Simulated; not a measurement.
**Sensitivity of the gradients in Na2S with Cl replacing S to the input**

Cell: a supercell of Na2S (antifluorite type, Fm-3m) built from a Materials Project structure (computed, not necessarily an observed phase), with all atoms left at the host's positions.

```cif
data_Na16S7Cl
_symmetry_space_group_name_H-M 'Fm-3m'
_symmetry_Int_Tables_number 225
_cell_length_a 12.9966
_cell_length_b 12.9966
_cell_length_c 12.9966
_cell_angle_alpha 90.000
_cell_angle_beta 90.000
_cell_angle_gamma 90.000
loop_
_atom_site_label
_atom_site_type_symbol
_atom_site_symmetry_multiplicity
_atom_site_Wyckoff_symbol
_atom_site_fract_x
_atom_site_fract_y
_atom_site_fract_z
Na1 Na 32 f 0.1250 0.1250 0.1250
Na4 Na 32 f 0.6250 0.3750 0.3750
Cl Cl 4 a 0.0000 0.0000 0.0000
S18 S 24 d 0.2500 0.2500 0.0000
S24 S 4 b 0.5000 0.5000 0.5000
```

One atom of each set is listed; the run and its k-mesh use a cell of 24 atoms with edges of 9.19, 9.19, 9.19 Å.

Reference run. Level of theory: DFT, PBE, plane waves and PAW, scalar-relativistic, 420 eV cutoff, Γ-centred 3×3×3 k-points, Fermi–Dirac smearing 0.01 eV, cell charge +1.

Question: The input is changed as follows: `hamiltonian.hubbard`: not typed → {sites: [{species: S, l: p, u_eff: -5.0}]}; `scf.max_iter`: not typed → 50. What happens to V_zz (10²¹ V/m²) and η?

Answer: 

| site | V_zz reference | η reference | V_zz changed | η changed |
| --- | --- | --- | --- | --- |
| Na1 | 0.90 | 0.00 | 0.68 | 0.00 |
| Na4 | -0.086 | 0.00 | -0.071 | 0.00 |
| Cl | 0.00 | – | 0.00 | – |
| S18 | 2.44 | 0.04 | 2.33 | 0.05 |

The largest change of V_zz is on Na1, from 0.90 to 0.68. In per cent, |V_zz| changes by -24 on Na, -5 on S (all sites that start above 0.5). Other sites without a gradient aren't listed. SCF iterations: 8 and 10. The changed input holds a negative U, so its numbers aren't properties of the crystal.

On the reference run: The defect repeats with the cell of 24 atoms, so it feels its images: sites between two images don't show the values beside a lone defect, and zeros or small values of η there can come from the images' arrangement. A uniform background compensates the cell's charge. The neighbours have not yet relaxed around the defect (largest force 0.54 eV/Å), so a real crystal will differ.

Of two timed runs behind this (inputs of 24 atoms), the shorter took 28 s of wall time and the longer 31 s, on one thread of Intel Xeon Platinum 8259CL (Skylake/Cascade Lake). Launch command: `dft run input.yaml --threads 1 --pin off --max-ram 3072MiB --backend cpu --events-out ev --progress --plain --runs-dir out`. The machines were shared, and the program was a development build.
